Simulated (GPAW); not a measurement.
# AlAs (F-43m) in GPAW: notebook

One crystal, AlAs, is run at these levels: PBE, r2SCAN; tasks: dielectric tensor, one-shot levels on a semilocal density.

Program: GPAW 26.7.0. These are calculated values, not measurements. Logs are shortened: lines on timing, memory, paths and dates and some standing lists are left out, and cuts for length are marked. The log counts tension as positive stress, the text compression.

**The experiment to reproduce.**

A printed reference work, textbook reports, for a bulk crystal of AlAs: high-frequency dielectric constant 8.16.

The runs below are set against these values where they give the same quantity.

## 1. The crystal as given

The structure is cubic, space group F-43m (No. 216). The conventional cell has a = 5.661 Å, b = 5.661 Å, c = 5.661 Å, α = 90.00°, β = 90.00°, γ = 90.00°. As (site symmetry -43m) is surrounded by 4 Al at 2.45 Å. Around Al (site symmetry -43m) lie 4 As at 2.45 Å.

## 2. Dielectric tensor, PBE

run.py

```python
import numpy as np
from ase import Atoms
from ase.dft.bandgap import bandgap
from ase.io import write
from gpaw import GPAW, PW
from gpaw.response.df import DielectricFunction

atoms = Atoms(['As', 'Al'],
              cell=[[0.0, 2.8304, 2.8304],
                    [2.8304, 0.0, 2.8304],
                    [2.8304, 2.8304, 0.0]],
              scaled_positions=[[0.75, 0.75, 0.75],
                                [0.0, 0.0, 0.0]],
              pbc=True)

calc = GPAW(mode=PW(400),
            xc='PBE',
            kpts={'size': (7, 7, 7), 'gamma': True},
            occupations={'name': 'fermi-dirac', 'width': 0.001},
            nbands=11,
            convergence={'density': 1e-06},
            maxiter=150,
            txt='gpaw.txt')
atoms.calc = calc
energy = atoms.get_potential_energy()
calc.write('gs.gpw')
write('result.traj', atoms)
print(f'Energy: {energy:.6f} eV')
print('Fermi level:', round(calc.get_fermi_level(), 4), 'eV')
print(f'Gap: {bandgap(calc)[0]:.4f} eV, direct: {bandgap(calc, direct=True)[0]:.4f} eV')

for size in [(14, 14, 14), (20, 20, 20)]:
    name = 'x'.join(str(n) for n in size)
    dense = calc.fixed_density(kpts={'size': size, 'gamma': True},
                               nbands=26, convergence={'bands': 20},
                               update_fermi_level=True, txt=f'dense-{name}.txt')
    dense.write(f'{name}.gpw', mode='all')
    df = DielectricFunction(f'{name}.gpw', frequencies=np.array([0.0]), hilbert=False, eta=0.001,
                            ecut=80, nbands=20, intraband=False, txt=f'df-{name}.txt')
    for xc in ['RPA', 'LR0.2', 'ALDA_X']:
        for direction in ['x', 'y', 'z', [0, 1, 1], [1, 0, 1], [1, 1, 0]]:
            e0, e = df.get_macroscopic_dielectric_constant(xc=xc, direction=direction)
            print(f'{name} {xc} {direction}: {e0:.4f} without, {e:.4f} with local fields')
```

Potentials or basis: GPAW PAW data sets (gpaw-data 1.2.1), pw.

On the command line:

```
$ OMP_NUM_THREADS=1 python run.py
```

gpaw.txt:

```text
__  _  _
 | _ |_)|_||  |
 |__||  | ||/\| - 26.7.0

Input parameters:
  mode=PW(ecut=400.0),
  convergence={'density': 1e-06},
  kpts=MonkhorstPack(size=(7, 7, 7), gamma=True),
  maxiter=150,
  nbands=11,
  occupations=Occupations(name='fermi-dirac', width=0.001),
  xc=XC(name='PBE')

Diagonalizing LCAO Hamiltonian
Converting LCAO to pw mode

                    As

       Al

Atoms  # Å, Bohr magnetons
|   | symbol |        x |        y |        z |    initial magnetic moments |
|---|--------|----------|----------|----------|-----------------------------|
| 0 |     As | 4.245600 | 4.245600 | 4.245600 | ( 0.0000,  0.0000,  0.0000) |
| 1 |     Al | 0.000000 | 0.000000 | 0.000000 | ( 0.0000,  0.0000,  0.0000) |

Unit cell  # Å
| periodic |        x |        y |        z |  lengths |    angles |
|----------|----------|----------|----------|----------|-----------|
|      yes | 0.000000 | 2.830400 | 2.830400 | 4.002790 | 60.000000 |
|      yes | 2.830400 | 0.000000 | 2.830400 | 4.002790 | 60.000000 |
|      yes | 2.830400 | 2.830400 | 0.000000 | 4.002790 | 60.000000 |

Number of symmetries: 24
Symmetry operations  # r_c * U_cc + t_c -> r_c
|    | kind |            matrix            |
|----|------|------------------------------|
|  0 |  E   |  1, 0, 0,  0, 1, 0,  0, 0, 1 |
|  1 |  σ   |  1, 0, 0,  0, 0, 1,  0, 1, 0 |
|  2 |  σ   |  1, 0,-1,  0, 1,-1,  0, 0,-1 |
|  3 |  C3  |  1, 0,-1,  0, 0,-1,  0, 1,-1 |
|  4 |  C3  |  1,-1, 0,  0,-1, 1,  0,-1, 0 |
|  5 |  σ   |  1,-1, 0,  0,-1, 0,  0,-1, 1 |
|  6 |  σ   |  0, 1, 0,  1, 0, 0,  0, 0, 1 |
|  7 |  C3  |  0, 1, 0,  0, 0, 1,  1, 0, 0 |
|  8 |  C2  |  0, 1,-1,  1, 0,-1,  0, 0,-1 |
|  9 |  S4  |  0, 1,-1,  0, 0,-1,  1, 0,-1 |
| 10 |  C3  |  0, 0, 1,  1, 0, 0,  0, 1, 0 |
| 11 |  σ   |  0, 0, 1,  0, 1, 0,  1, 0, 0 |
| 12 |  S4  |  0, 0,-1,  1, 0,-1,  0, 1,-1 |
| 13 |  C3  |  0, 0,-1,  0, 1,-1,  1, 0,-1 |
| 14 |  S4  |  0,-1, 1,  1,-1, 0,  0,-1, 0 |
| 15 |  C2  |  0,-1, 1,  0,-1, 0,  1,-1, 0 |
| 16 |  C3  |  0,-1, 0,  1,-1, 0,  0,-1, 1 |
| 17 |  S4  |  0,-1, 0,  0,-1, 1,  1,-1, 0 |
| 18 |  S4  | -1, 1, 0, -1, 0, 1, -1, 0, 0 |
| 19 |  C3  | -1, 1, 0, -1, 0, 0, -1, 0, 1 |
| 20 |  C3  | -1, 0, 1, -1, 1, 0, -1, 0, 0 |
| 21 |  S4  | -1, 0, 1, -1, 0, 0, -1, 1, 0 |
| 22 |  σ   | -1, 0, 0, -1, 1, 0, -1, 0, 1 |
| 23 |  C2  | -1, 0, 0, -1, 0, 1, -1, 1, 0 |

BZ-sampling:
  Number of BZ points: 343
  Number of IBZ points: 20

  Monkhorst-Pack size: [7, 7, 7]
  Monkhorst-Pack shift: [0, 0, 0]

K-points  # in reciprocal-cell coordinates
|     |                                coordinates |     weight |
|-----|--------------------------------------------|------------|
|   0 | (  0.00000000,   0.00000000,   0.00000000) | 0.00291545 |
|   1 | (  0.14285714,   0.14285714,   0.00000000) | 0.01749271 |
|   2 | (  0.14285714,   0.14285714,   0.14285714) | 0.02332362 |
|   3 | (  0.28571429,   0.14285714,   0.14285714) | 0.03498542 |
|   4 | (  0.28571429,   0.28571429,   0.00000000) | 0.01749271 |
|   5 | (  0.28571429,   0.28571429,   0.14285714) | 0.06997085 |
|   6 | (  0.28571429,   0.28571429,   0.28571429) | 0.02332362 |
|   7 | (  0.42857143,  -0.28571429,  -0.28571429) | 0.03498542 |
|   8 | (  0.42857143,   0.28571429,  -0.42857143) | 0.13994169 |
|   9 | (  0.42857143,   0.28571429,  -0.28571429) | 0.06997085 |
| ... |                                            |            |
|  19 | (  0.42857143,   0.42857143,   0.42857143) | 0.02332362 |

Plane wave coefficients: 869
Cutoff: 400.0 eV

Spin-components: 1 (collinear spins)
Bands:           11
Projectors:      10
Spin-degeneracy: 2
Datatype:        complex128

Density:
  Valence electrons: 8.0
  Components: 1
  Grid points: [20 20 20]
  Charge: 0.0  # |e|

Potential:
  Grid points: [20 20 20]

species:
  As:
    name:    Arsenic
    Z:       33.0
    valence: 5
    core:    28
    charge:  0.0  # [|e|]
    compensation charges:
      type: gauss
      rc: 0.33  # [Å]
      lmax: 2
    cutoffs:
      filter: 1.87  # [Å]
      core: 2.96  # [Å]
    projectors
    | kind |    occ | energy [eV] | rcut [Å] |
    |------|--------|-------------|----------|
    |   4s |  2.000 |     -14.487 |    1.058 |
    |   4p |  3.000 |      -5.196 |    1.058 |
    |    s |        |      12.725 |    1.058 |
    |    p |        |      22.016 |    1.058 |
    |    d |        |       0.000 |    1.058 |

    Using partial waves for As as LCAO basis

  Al:
    name:    Aluminium
    Z:       13.0
    valence: 3
    core:    10
    charge:  0.0  # [|e|]
    compensation charges:
      type: gauss
      rc: 0.34  # [Å]
      lmax: 2
    cutoffs:
      filter: 1.91  # [Å]
      core: 2.36  # [Å]
    projectors
    | kind |    occ | energy [eV] | rcut [Å] |
    |------|--------|-------------|----------|
    |   3s |  2.000 |      -7.753 |    1.085 |
    |   3p |  1.000 |      -2.712 |    1.085 |
    |    s |        |      19.459 |    1.085 |
    |    p |        |      24.499 |    1.085 |
    |    d |        |       0.000 |    1.085 |

    Using partial waves for Al as LCAO basis

Reference energy: -68106.396865  # eV

eigensolver:
  PPCG
  Converge bands: occupied
  niter=2

density mixing:
  MSR1-Mixer
  Pratt-step length: 0.05
  Maximum mixing coefficient: 0.75
  Old densities: 10
  SVD Regularization: 0.005
  Good broyden scale: 1.0
  Trust region scale: 1.0
  Backstep threshold: 4.0
  History deletion threshold: 6.0
  Fourier metric: weight=20.0, sigma=0.015

occupation numbers:
  Fermi-Dirac:
    width: 0.0010  # eV

poisson solver:
  ecut: 3200.0  # eV

xc functional:
  name: PBE with 2 nearest neighbor stencil

convergence criteria:
- Maximum integral of absolute [dens]ity change: 1e-06 electrons / valence electron
- Maximum [total energy] change in last 3 cyles: 0.0005 eV / valence electron
- Maximum integral of absolute [eigenst]ate change: 4e-08 eV^2 / valence electron
maximum number of iterations: 150

SCF iterations
|iter     | |      energy | eigst |  dens |
|---------|-|-------------|-------|-------|
|iter:   1| |   -9.473902 | -0.45 |       |
|iter:   2| |   -9.449633 | -2.66 | -0.83 |
|iter:   3| |   -9.346137 | -2.06 | -0.86 |
|iter:   4| |   -9.347230 | -3.50 | -1.46 |
|iter:   5| |   -9.347393c| -4.57 | -2.02 |
|iter:   6| |   -9.347403c| -6.14 | -2.83 |
|iter:   7| |   -9.347404c| -7.71c| -3.76 |
|iter:   8| |   -9.347404c| -8.56c| -4.18 |
|iter:   9| |   -9.347404c| -9.16c| -5.27 |
|iter:  10| |   -9.347404c| -9.47c| -5.72 |
|iter:  11| |   -9.347404c|-10.69c| -6.83c|

Converged in 11 steps
Energy contributions relative to reference atoms: (reference = -68106.396865)

Energy contributions:
  Kinetic:          19.522980
  Coulomb:         -17.295910
  Zero:             -0.015623
  External:          0.000000
  Xc:              -11.558851
  Entropy:          -0.000000
  Spinorbit:         0.000000
  ----------------------------
  Free energy:      -9.347404
  Extrapolated:     -9.347404

dipole moment: (-6.361026, -6.361026, -6.361026)  # |e|*Ang

Fermi level: 5.092
Eigenvalues  # (at kpt = [0.000, 0.000, 0.000])
| band index |      eig [eV] | occ [0-2] |
|------------|---------------|-----------|
|          0 |        -7.550 |     2.000 |
|          1 |         4.311 |     2.000 |
|          2 |         4.311 |     2.000 |
|          3 |         4.311 |     2.000 |
|          4 |         6.375 |     0.000 |
|          5 |         8.603 |     0.000 |
|          6 |         8.603 |     0.000 |
|          7 |         8.603 |     0.000 |
|          8 |        13.223 |     0.000 |
|          9 |        13.347 |     0.000 |
|         10 |        13.347 |     0.000 |

Gap: 1.542 eV
Transition (v -> c):
  (s=0, k=0, n=3, [0.00, 0.00, 0.00]) -> (s=0, k=16, n=4, [0.43, 0.43, 0.00])
Direct/indirect transitions are different
Direct gap: 2.064 eV
Transition at: (s=0, k=0, n=3, [0.00, 0.00, 0.00])
# Writing to gs.gpw (mode='')
```

stdout:

```text
Energy: -9.347404 eV
Fermi level: 5.0917 eV
Gap: 1.5420 eV, direct: 2.0638 eV
14x14x14 RPA x: 9.7993 without, 8.5183 with local fields
14x14x14 RPA y: 9.7993 without, 8.5183 with local fields
14x14x14 RPA z: 9.7993 without, 8.5183 with local fields
[... 22 lines left out ...]
20x20x20 LR0.2 y: 9.7854 without, 9.5398 with local fields
20x20x20 LR0.2 z: 9.7854 without, 9.5398 with local fields
20x20x20 LR0.2 [0, 1, 1]: 9.7854 without, 9.5398 with local fields
20x20x20 LR0.2 [1, 0, 1]: 9.7854 without, 9.5398 with local fields
20x20x20 LR0.2 [1, 1, 0]: 9.7854 without, 9.5398 with local fields
20x20x20 ALDA_X x: 9.7854 without, 9.0289 with local fields
20x20x20 ALDA_X y: 9.7854 without, 9.0289 with local fields
20x20x20 ALDA_X z: 9.7854 without, 9.0289 with local fields
20x20x20 ALDA_X [0, 1, 1]: 9.7854 without, 9.0289 with local fields
20x20x20 ALDA_X [1, 0, 1]: 9.7854 without, 9.0289 with local fields
20x20x20 ALDA_X [1, 1, 0]: 9.7854 without, 9.0289 with local fields
```

df-14x14x14.txt:

```text
FrequencyGridDescriptor(from 0.000 to 0.000 eV, 1 points)
FrequencyGridDescriptor(from 0.000 to 0.000 eV, 1 points)

Calculating chi0 body with:
    Ground state adapter containing:
    Number of spins: 1
    Number of kpoints: 2744
    Number of irreducible kpoints: 104
    Number of completely occupied states: 4
    Number of partially occupied states: 4

[... 383 lines left out ...]
      (3,3)   0.00000000  0.00000000  yes
      (4,-4)  0.00000000  0.00000000  yes
      (4,-3)  0.00000000  0.00000000  yes
      (4,-2)  0.00000000  0.00000000  yes
      (4,-1)  0.00000000  0.00000000  yes
      (4,0)   0.00044798  0.00000848  yes
      (4,1)   0.00000000  0.00000000  yes
      (4,2)   0.00000000  0.00000000  yes
      (4,3)   0.00000000  0.00000000  yes
      (4,4)   0.00031998  0.00000606  yes
      In total: 0.999911492435418 of the surface norm square is covered on average
      In total: 0.999911492435418 of the surface norm square could be covered on average

Finished calculating f(G)
```

Run time: 2.4 min. Hardware: 1 thread of Arm Neoverse V1, shared host; peak memory 0.86 GiB.

Results:

```
Free energy                             : -9.3474 eV
Band gap on the k mesh                  : 1.54 eV, indirect (least direct gap 2.06 eV)
Electronic dielectric tensor (diagonal) : 8.50
```

Electronic dielectric tensor:
```
8.50 0.00 0.00
0.00 8.50 0.00
0.00 0.00 8.50
```

Caveat: the long-wavelength limit can be off by a per cent or two.

(Continued in part 2 of 2.)
